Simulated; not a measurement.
The calculation used DFT PBE, scalar-relativistic, plane waves, PAW. All cells share a 420 eV cutoff and Γ-centred k meshes spaced at most about 0.3 Å⁻¹ (about 0.25 or finer for metals, 2π included). Cells run with spin keep no moment; the others have no spin polarisation.

Each guess is relaxed in cell and atoms at zero pressure, on a coarse mesh first where it starts far from rest and then on a converged one. The steps can't lower the symmetry of the start, but it can rise. Energies are static (0 K, no zero-point motion).

Two unrelaxed guesses for TiCo:

A. (collinear spin from parallel moments)

```yaml
crystal:
  lattice:
    - [0.00000, 2.29492, 2.29492]
    - [2.29492, 0.00000, 2.29492]
    - [2.29492, 2.29492, 0.00000]
  atoms:
    - { symbol: Ti, position: [0.00000, 0.00000, 0.00000] }
    - { symbol: Co, position: [0.50000, 0.50000, 0.50000] }
```

B. (collinear spin from parallel moments)

```yaml
crystal:
  lattice:
    - [0.00000, 2.42902, 2.42902]
    - [2.42902, 0.00000, 2.42902]
    - [2.42902, 2.42902, 0.00000]
  atoms:
    - { symbol: Ti, position: [0.50000, 0.50000, 0.50000] }
    - { symbol: Co, position: [0.25000, 0.25000, 0.25000] }
```

Question: Do they relax into the same structure? If not, which is lower?

Answer: No. A ends lower, by 0.82 eV/atom. A: Fm-3m at 12.1 Å³/atom → Fm-3m (rock salt type) at 14.3 Å³/atom; B: F-43m at 14.3 Å³/atom → F-43m (zinc blende type) at 18.7 Å³/atom. Counting all near atoms (those within 1.25 times the shortest distance at each site), the end of A has Ti 6, Co 6 and the end of B has Ti 4, Co 4. End of A. Conventional cell: a = 4.852 Å. Ti is surrounded by 6 Co at 2.43 Å and 12 Ti at 3.43 Å; around Co lie 6 Ti at 2.43 Å. End of B. Conventional cell: a = 5.304 Å. Ti is surrounded by 4 Co at 2.30 Å; around Co lie 4 Ti at 2.30 Å.

Ends held by symmetry can be saddle points. Neither end is the lowest form computed: that has the caesium chloride type, space group Pm-3m (No. 221), is reached from a Materials Project cell and lies 0.48 eV/atom below the better end. Even the lowest of the cells shown lies +0.08 eV/atom against the elements. Some candidate types were left out of the draw beforehand, so a known form may be missing.
